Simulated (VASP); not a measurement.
# BeTe: molecular dynamics at constant enthalpy

BeTe, F-43m (no. 216), 216 atoms in the cell. PBE, molecular dynamics; PAW potentials Te, Be (PBE set).

Ensemble: NpH; Starting temperature (K): 500; Forces from: machine-learned force field; Force field trained on: 32 atoms, 2x2x2 mesh.

## Input

INCAR.step1:
```
ML_LMLFF = T ; ML_MODE = run
IBRION = 0 ; ISYM = 0
ML_OUTBLOCK = 10 ; TEBEG = 500
TEEND = 500 ; MDALGO = 3
ISIF = 3 ; LANGEVIN_GAMMA = 5 5
LANGEVIN_GAMMA_L = 5 ; PMASS = 500
NSW = 5000 ; POTIM = 1.0
RANDOM_SEED = 719377 0 0
```

INCAR.step2, as INCAR.step1 but for:
```
- LANGEVIN_GAMMA = 5 5
- LANGEVIN_GAMMA_L = 5
- NSW = 5000
+ LANGEVIN_GAMMA = 0 0
+ LANGEVIN_GAMMA_L = 0
+ NSW = 20000
```

KPOINTS:
```
k-points
0
Gamma
  1 1 1
```

POSCAR.step1:
```
BeTe
1.0
   16.6200000000      0.0000000000      0.0000000000
    0.0000000000     16.6200000000      0.0000000000
    0.0000000000      0.0000000000     16.6200000000
Te Be
108 108
Direct
    0.0833333333      0.0833333333      0.0833333333
    0.0833333333      0.0833333333      0.4166666667
    0.0833333333      0.0833333333      0.7500000000
    0.0833333333      0.4166666667      0.0833333333
    0.0833333333      0.4166666667      0.4166666667
    0.0833333333      0.4166666667      0.7500000000
    0.0833333333      0.7500000000      0.0833333333
    0.0833333333      0.7500000000      0.4166666667
    0.0833333333      0.7500000000      0.7500000000
    0.4166666667      0.0833333333      0.0833333333
    0.4166666667      0.0833333333      0.4166666667
    0.4166666667      0.0833333333      0.7500000000
    0.4166666667      0.4166666667      0.0833333333
    0.4166666667      0.4166666667      0.4166666667
    0.4166666667      0.4166666667      0.7500000000
    0.4166666667      0.7500000000      0.0833333333
    0.4166666667      0.7500000000      0.4166666667
    0.4166666667      0.7500000000      0.7500000000
    0.7500000000      0.0833333333      0.0833333333
    0.7500000000      0.0833333333      0.4166666667
    0.7500000000      0.0833333333      0.7500000000
    0.7500000000      0.4166666667      0.0833333333
    0.7500000000      0.4166666667      0.4166666667
    0.7500000000      0.4166666667      0.7500000000
    0.7500000000      0.7500000000      0.0833333333
    0.7500000000      0.7500000000      0.4166666667
    0.7500000000      0.7500000000      0.7500000000
    0.0833333333      0.2500000000      0.2500000000
    0.0833333333      0.2500000000      0.5833333333
    0.0833333333      0.2500000000      0.9166666667
    0.0833333333      0.5833333333      0.2500000000
    0.0833333333      0.5833333333      0.5833333333
    0.0833333333      0.5833333333      0.9166666667
    0.0833333333      0.9166666667      0.2500000000
    0.0833333333      0.9166666667      0.5833333333
    0.0833333333      0.9166666667      0.9166666667
    0.4166666667      0.2500000000      0.2500000000
    0.4166666667      0.2500000000      0.5833333333
    0.4166666667      0.2500000000      0.9166666667
    0.4166666667      0.5833333333      0.2500000000
    0.4166666667      0.5833333333      0.5833333333
    0.4166666667      0.5833333333      0.9166666667
    0.4166666667      0.9166666667      0.2500000000
    0.4166666667      0.9166666667      0.5833333333
    0.4166666667      0.9166666667      0.9166666667
    0.7500000000      0.2500000000      0.2500000000
    0.7500000000      0.2500000000      0.5833333333
    0.7500000000      0.2500000000      0.9166666667
    0.7500000000      0.5833333333      0.2500000000
    0.7500000000      0.5833333333      0.5833333333
    0.7500000000      0.5833333333      0.9166666667
    0.7500000000      0.9166666667      0.2500000000
    0.7500000000      0.9166666667      0.5833333333
    0.7500000000      0.9166666667      0.9166666667
    0.2500000000      0.0833333333      0.2500000000
    0.2500000000      0.0833333333      0.5833333333
    0.2500000000      0.0833333333      0.9166666667
    0.2500000000      0.4166666667      0.2500000000
    0.2500000000      0.4166666667      0.5833333333
    0.2500000000      0.4166666667      0.9166666667
    0.2500000000      0.7500000000      0.2500000000
    0.2500000000      0.7500000000      0.5833333333
    0.2500000000      0.7500000000      0.9166666667
    0.5833333333      0.0833333333      0.2500000000
    0.5833333333      0.0833333333      0.5833333333
    0.5833333333      0.0833333333      0.9166666667
    0.5833333333      0.4166666667      0.2500000000
    0.5833333333      0.4166666667      0.5833333333
    0.5833333333      0.4166666667      0.9166666667
[... 95 lines left out ...]
    0.1666666667      0.0000000000      0.8333333333
    0.1666666667      0.3333333333      0.1666666667
    0.1666666667      0.3333333333      0.5000000000
    0.1666666667      0.3333333333      0.8333333333
    0.1666666667      0.6666666667      0.1666666667
    0.1666666667      0.6666666667      0.5000000000
    0.1666666667      0.6666666667      0.8333333333
    0.5000000000      0.0000000000      0.1666666667
    0.5000000000      0.0000000000      0.5000000000
    0.5000000000      0.0000000000      0.8333333333
    0.5000000000      0.3333333333      0.1666666667
    0.5000000000      0.3333333333      0.5000000000
    0.5000000000      0.3333333333      0.8333333333
    0.5000000000      0.6666666667      0.1666666667
    0.5000000000      0.6666666667      0.5000000000
    0.5000000000      0.6666666667      0.8333333333
    0.8333333333      0.0000000000      0.1666666667
    0.8333333333      0.0000000000      0.5000000000
    0.8333333333      0.0000000000      0.8333333333
    0.8333333333      0.3333333333      0.1666666667
    0.8333333333      0.3333333333      0.5000000000
    0.8333333333      0.3333333333      0.8333333333
    0.8333333333      0.6666666667      0.1666666667
    0.8333333333      0.6666666667      0.5000000000
    0.8333333333      0.6666666667      0.8333333333
    0.1666666667      0.1666666667      0.0000000000
    0.1666666667      0.1666666667      0.3333333333
    0.1666666667      0.1666666667      0.6666666667
    0.1666666667      0.5000000000      0.0000000000
    0.1666666667      0.5000000000      0.3333333333
    0.1666666667      0.5000000000      0.6666666667
    0.1666666667      0.8333333333      0.0000000000
    0.1666666667      0.8333333333      0.3333333333
    0.1666666667      0.8333333333      0.6666666667
    0.5000000000      0.1666666667      0.0000000000
    0.5000000000      0.1666666667      0.3333333333
    0.5000000000      0.1666666667      0.6666666667
    0.5000000000      0.5000000000      0.0000000000
    0.5000000000      0.5000000000      0.3333333333
    0.5000000000      0.5000000000      0.6666666667
    0.5000000000      0.8333333333      0.0000000000
    0.5000000000      0.8333333333      0.3333333333
    0.5000000000      0.8333333333      0.6666666667
    0.8333333333      0.1666666667      0.0000000000
    0.8333333333      0.1666666667      0.3333333333
    0.8333333333      0.1666666667      0.6666666667
    0.8333333333      0.5000000000      0.0000000000
    0.8333333333      0.5000000000      0.3333333333
    0.8333333333      0.5000000000      0.6666666667
    0.8333333333      0.8333333333      0.0000000000
    0.8333333333      0.8333333333      0.3333333333
    0.8333333333      0.8333333333      0.6666666667
```

Commands (each step's output is kept before the next begins):
```
cat potpaw_PBE.64/Te/POTCAR potpaw_PBE.64/Be/POTCAR > POTCAR
cp ../ML_FF ML_FF
cp INCAR.step1 INCAR
cp POSCAR.step1 POSCAR
mpirun -np 8 vasp_std > vasp.out
cp CONTCAR POSCAR
cp ../ML_FF ML_FF
cp INCAR.step2 INCAR
mpirun -np 8 vasp_std > vasp.out
```

## Result

- Mean volume (Å³/atom): 23.190
- Mean temperature (K): 542
- Standard error of the mean temperature (K): 0.1
- Spread of the conserved energy (meV/atom): 0.02
- Standard error of the mean volume (Å³/atom): 0.0034
- Mean pressure (GPa): 0.00
- First-shell coordination: Be-Be 12.0, Be-Te 4.0
- Force error on the training data (eV/Å): 0.010
- Energy error on the training data (eV/atom): 0.0001

Course of the run:

| Time (fs) | Temperature (K) | Potential energy less the first (meV/atom) | Conserved energy less the first (meV/atom) | Volume (Å³/atom) |
|---|---|---|---|---|
| 10 | 519 | 0.0 | 0.00 | 23.203 |
| 1520 | 561 | -5.5 | -0.01 | 23.314 |
| 3030 | 568 | -6.4 | -0.01 | 23.102 |
| 4550 | 554 | -4.6 | -0.01 | 23.187 |
| 6230 | 578 | -7.8 | -0.01 | 23.106 |
| 7740 | 515 | 0.5 | 0.00 | 23.232 |
| 9250 | 556 | -4.9 | -0.01 | 23.233 |
| 10760 | 511 | 1.0 | -0.01 | 23.136 |
| 12270 | 563 | -5.7 | -0.01 | 23.250 |
| 13780 | 531 | -1.6 | -0.00 | 23.161 |
| 15460 | 556 | -4.8 | -0.00 | 23.239 |
| 16980 | 548 | -3.8 | -0.00 | 23.084 |
| 18490 | 544 | -3.3 | -0.00 | 23.166 |
| 20000 | 551 | -4.2 | -0.01 | 23.260 |

REPORT:
```
MDALGO =   3
        LANGEVIN_GAMMA =     0.000    0.000
      LANGEVIN_GAMMA_L =     0.000
               SCALING =       0
                 CNEXP =     9.000   14.000
                 PMASS =   500.00000
   LATTICE_CONSTRAINTS =   T T T (X,Y,Z) = 9 degree(s) of freedom
           RANDOM_SEED =            719377                0                0

   original number of atomic DOF:        648
   number of independent constraints:      0
   number of active DOF:                 648

========================================
         MD step No.      10
========================================

   p_b>      0.000     -3.320      3.091     -0.229

   t_b>    500.000    520.081    429.434    518.839

  >Energies
                    E_tot             E_pot             E_kin               EPS                ES
   e_b>   -0.79347595E+03   -0.80816331E+03    0.14687360E+02    0.00000000E+00    0.00000000E+00

           RANDOM_SEED =            719377            13140                0

[... steps left out ...]

========================================
         MD step No.   20000
========================================

   p_b>      0.000     -5.414      3.276     -2.139

   t_b>    500.000    549.282    667.177    550.897

  >Energies
                    E_tot             E_pot             E_kin               EPS                ES
   e_b>   -0.79347728E+03   -0.80907212E+03    0.15594845E+02    0.00000000E+00    0.00000000E+00

           RANDOM_SEED =            719377           280000               26
```

REPORT.step1:
```
MDALGO =   3
        LANGEVIN_GAMMA =     5.000    5.000
      LANGEVIN_GAMMA_L =     5.000
               SCALING =       0
                 CNEXP =     9.000   14.000
                 PMASS =   500.00000
   LATTICE_CONSTRAINTS =   T T T (X,Y,Z) = 9 degree(s) of freedom
           RANDOM_SEED =            719377                0                0

   original number of atomic DOF:        648
   number of independent constraints:      0
   number of active DOF:                 648

  Atomic velocities initialized by STEP_tb

  Lattice velocities initialized by STEP_tb

========================================
         MD step No.      10
========================================

   p_b>      0.000     44.519      2.500     47.018

   t_b>    500.000    373.204    894.106    380.340

  >Energies
                    E_tot             E_pot             E_kin               EPS                ES
   e_b>   -0.80587341E+03   -0.81664011E+03    0.10766703E+02    0.00000000E+00    0.00000000E+00

           RANDOM_SEED =            719377            14454                0

[... steps left out ...]

========================================
         MD step No.    5000
========================================

   p_b>      0.000     -2.636      3.074      0.438

   t_b>    500.000    515.823    445.269    514.857

  >Energies
                    E_tot             E_pot             E_kin               EPS                ES
   e_b>   -0.79356756E+03   -0.80814219E+03    0.14574622E+02    0.00000000E+00    0.00000000E+00

           RANDOM_SEED =            719377           571314                6
```

OSZICAR:
```
10 T=   519. E= -.79347595E+03 F= -.80816331E+03 E0= -.80816331E+03  EK= 0.14687E+02 SP= 0.00E+00 SK= 0.00E+00
     20 T=   563. E= -.79347787E+03 F= -.80941807E+03 E0= -.80941807E+03  EK= 0.15940E+02 SP= 0.00E+00 SK= 0.00E+00
     30 T=   569. E= -.79347811E+03 F= -.80958724E+03 E0= -.80958724E+03  EK= 0.16109E+02 SP= 0.00E+00 SK= 0.00E+00
     40 T=   538. E= -.79347536E+03 F= -.80869348E+03 E0= -.80869348E+03  EK= 0.15218E+02 SP= 0.00E+00 SK= 0.00E+00
     50 T=   566. E= -.79347760E+03 F= -.80949155E+03 E0= -.80949155E+03  EK= 0.16014E+02 SP= 0.00E+00 SK= 0.00E+00
     60 T=   578. E= -.79347711E+03 F= -.80982747E+03 E0= -.80982747E+03  EK= 0.16350E+02 SP= 0.00E+00 SK= 0.00E+00
     70 T=   574. E= -.79347734E+03 F= -.80972848E+03 E0= -.80972848E+03  EK= 0.16251E+02 SP= 0.00E+00 SK= 0.00E+00
     80 T=   556. E= -.79347732E+03 F= -.80920632E+03 E0= -.80920632E+03  EK= 0.15729E+02 SP= 0.00E+00 SK= 0.00E+00
     90 T=   544. E= -.79347637E+03 F= -.80888501E+03 E0= -.80888501E+03  EK= 0.15409E+02 SP= 0.00E+00 SK= 0.00E+00
    100 T=   565. E= -.79347919E+03 F= -.80948123E+03 E0= -.80948123E+03  EK= 0.16002E+02 SP= 0.00E+00 SK= 0.00E+00
[... left out ...]
  16920 T=   540. E= -.79347679E+03 F= -.80876278E+03 E0= -.80876278E+03  EK= 0.15286E+02 SP= 0.00E+00 SK= 0.00E+00
  17440 T=   569. E= -.79347854E+03 F= -.80957965E+03 E0= -.80957965E+03  EK= 0.16101E+02 SP= 0.00E+00 SK= 0.00E+00
  17950 T=   536. E= -.79347701E+03 F= -.80865504E+03 E0= -.80865504E+03  EK= 0.15178E+02 SP= 0.00E+00 SK= 0.00E+00
  18460 T=   590. E= -.79347783E+03 F= -.81019061E+03 E0= -.81019061E+03  EK= 0.16713E+02 SP= 0.00E+00 SK= 0.00E+00
  18970 T=   530. E= -.79347806E+03 F= -.80848814E+03 E0= -.80848814E+03  EK= 0.15010E+02 SP= 0.00E+00 SK= 0.00E+00
  19490 T=   558. E= -.79347824E+03 F= -.80928672E+03 E0= -.80928672E+03  EK= 0.15808E+02 SP= 0.00E+00 SK= 0.00E+00
  20000 T=   551. E= -.79347728E+03 F= -.80907212E+03 E0= -.80907212E+03  EK= 0.15595E+02 SP= 0.00E+00 SK= 0.00E+00
```

OSZICAR.step1:
```
10 T=   380. E= -.80587341E+03 F= -.81664011E+03 E0= -.81664011E+03  EK= 0.10767E+02 SP= 0.00E+00 SK= 0.00E+00
     20 T=   302. E= -.80498522E+03 F= -.81353674E+03 E0= -.81353674E+03  EK= 0.85515E+01 SP= 0.00E+00 SK= 0.00E+00
     30 T=   431. E= -.80491057E+03 F= -.81711352E+03 E0= -.81711352E+03  EK= 0.12203E+02 SP= 0.00E+00 SK= 0.00E+00
     40 T=   424. E= -.80468678E+03 F= -.81669499E+03 E0= -.81669499E+03  EK= 0.12008E+02 SP= 0.00E+00 SK= 0.00E+00
     50 T=   301. E= -.80416961E+03 F= -.81269941E+03 E0= -.81269941E+03  EK= 0.85298E+01 SP= 0.00E+00 SK= 0.00E+00
     60 T=   334. E= -.80407314E+03 F= -.81353332E+03 E0= -.81353332E+03  EK= 0.94602E+01 SP= 0.00E+00 SK= 0.00E+00
     70 T=   416. E= -.80412964E+03 F= -.81591876E+03 E0= -.81591876E+03  EK= 0.11789E+02 SP= 0.00E+00 SK= 0.00E+00
     80 T=   393. E= -.80333349E+03 F= -.81445494E+03 E0= -.81445494E+03  EK= 0.11121E+02 SP= 0.00E+00 SK= 0.00E+00
     90 T=   368. E= -.80290060E+03 F= -.81333190E+03 E0= -.81333190E+03  EK= 0.10431E+02 SP= 0.00E+00 SK= 0.00E+00
    100 T=   389. E= -.80253565E+03 F= -.81354718E+03 E0= -.81354718E+03  EK= 0.11012E+02 SP= 0.00E+00 SK= 0.00E+00
[... left out ...]
   4230 T=   492. E= -.79737524E+03 F= -.81130176E+03 E0= -.81130176E+03  EK= 0.13927E+02 SP= 0.00E+00 SK= 0.00E+00
   4360 T=   519. E= -.79699478E+03 F= -.81167578E+03 E0= -.81167578E+03  EK= 0.14681E+02 SP= 0.00E+00 SK= 0.00E+00
   4490 T=   523. E= -.79502070E+03 F= -.80981802E+03 E0= -.80981802E+03  EK= 0.14797E+02 SP= 0.00E+00 SK= 0.00E+00
   4620 T=   461. E= -.79729936E+03 F= -.81035442E+03 E0= -.81035442E+03  EK= 0.13055E+02 SP= 0.00E+00 SK= 0.00E+00
   4740 T=   476. E= -.79618672E+03 F= -.80966886E+03 E0= -.80966886E+03  EK= 0.13482E+02 SP= 0.00E+00 SK= 0.00E+00
   4870 T=   529. E= -.79501094E+03 F= -.80998025E+03 E0= -.80998025E+03  EK= 0.14969E+02 SP= 0.00E+00 SK= 0.00E+00
   5000 T=   515. E= -.79356756E+03 F= -.80814219E+03 E0= -.80814219E+03  EK= 0.14575E+02 SP= 0.00E+00 SK= 0.00E+00
```

Limits: the forces come from a machine-learned force field (ML_FF) trained on 32 atoms, 2x2x2 mesh in a run that isn't shown, not from a calculation at each step.

VASP 6.6.1 took 482 s on 8 cores (Intel Xeon Platinum 8259CL @ 2.50GHz (Skylake/Cascade Lake)), a shared host.
